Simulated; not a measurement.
# Property card for BiClO

Level of theory: DFT PBE, scalar-relativistic, plane waves, PAW.

Plane waves to 420 eV, a k mesh through Γ of 6×6×4 on the computed 6-atom cell and Gaussian smearing (0.02 eV); no spin polarisation.

The structure is relaxed at this level of theory with its symmetry kept.

```
Bi Cl O
1.0
     3.91088    0.00000    0.00000
     0.00000    3.91088    0.00000
     0.00000    0.00000    8.10796
Bi Cl O
2 2 2
Direct
  0.50000 0.00000 0.34242
  0.00000 0.50000 0.65758
  0.00000 0.50000 0.17084
  0.50000 0.00000 0.82916
  0.00000 0.00000 0.50000
  0.50000 0.50000 0.50000
```

* Space group: P4/nmm (No. 129)
* Volume per atom: 20.67 Å³
* Formation energy from the elements' standard states (uncorrected): -1.262 eV/atom
* Kohn–Sham band gap: 2.61 eV, indirect from (0.000, 0.417, -0.500) to Z
* Löwdin character of the top 1 eV of the valence band: Cl 3p 62 %, O 2p 30 %
* Löwdin character of the lowest 1 eV of the conduction band: Bi 6p 74 %, O 2s 9 %
* Electron masses at the edge by Cartesian direction of the standard setting (m_e; degenerate bands sorted by energy; no spin-orbit coupling): x: 0.28; y: 0.28; z: 1.7
* Hole masses at the edge by Cartesian direction of the standard setting (m_e; degenerate bands sorted by energy; no spin-orbit coupling): x: 0.66; y: 1.0; z: 4.7
* Electronic dielectric constant xx, yy, zz of the standard setting (independent particles): 6.5, 6.5, 5.3
* Bader charges (e): Bi (2 in the cell) 1.85, Cl (2 in the cell) -0.67, O (2 in the cell) -1.17

Spin-orbit coupling is left out, which matters for the bands of heavy elements. Each cell of BiClO holds layers, and where no dispersion correction was added their binding is poorly described.

Timing: 15 of the runs behind this (inputs of 2 to 6 atoms) took 5.9 s to 2.2 min of wall time each (median 37 s), on one thread of Arm Neoverse V2 (where recorded). Of these: PBE cell relaxation, 15 s; PBE fixed-volume relaxation (7 runs), 35 to 45 s each; PBE single point, 68 s. The times give a sense of scale, and aren't a controlled comparison. Some hosts were shared, so the times are rough. The program was a development build.
